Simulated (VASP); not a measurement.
A run of VASP 6.6.1:

INCAR

```
PREC     = Accurate       # precision mode
ENCUT    = 520            # plane-wave cutoff, eV
EDIFF    = 1E-7           # SCF threshold, eV
ISMEAR   = 0              # smearing method
SIGMA    = 0.012          # smearing width, eV
LREAL    = F              # projectors in reciprocal space
LASPH    = T              # aspherical terms in the spheres
NELM     = 80             # most SCF steps
ALGO     = Normal         # electronic algorithm
ISIF     = 2              # what is computed and relaxed
LWAVE    = F              # write WAVECAR
LCHARG   = F              # write CHGCAR
GGA      = PE             # functional
```

The input KPOINTS:

```
Automatic mesh
0
Gamma
  7 7 4
```

Contents of POSCAR:

```
InAs
1.0
    4.3113997005      0.0000000000      0.0000000000
   -2.1556998503      3.7337816665      0.0000000000
    0.0000000000      0.0000000000      7.0887855800
In As
2 2
Direct
    0.3333333333      0.6666666667      0.0005881400
    0.6666666667      0.3333333333      0.5005881400
    0.3333333333      0.6666666667      0.3749118600
    0.6666666667      0.3333333333      0.8749118600
```

Potentials or basis: VASP PAW PBE potentials, release 64 (In_d, As).

Run with:

```sh
$ cat potpaw_PBE.64/In_d/POTCAR potpaw_PBE.64/As/POTCAR > POTCAR
$ mpirun -np 1 vasp_std > vasp.out
```

Hardware: 1 thread of Intel(R) Xeon(R) 6975P-C (Granite Rapids) (shared host).

Q: Estimate the wall time of this run.

A: Wall time 37 s on 1 thread of Intel(R) Xeon(R) 6975P-C (Granite Rapids), on a shared host, peak memory 0.25 GiB. Counts: scf iterations 17, k points 24.
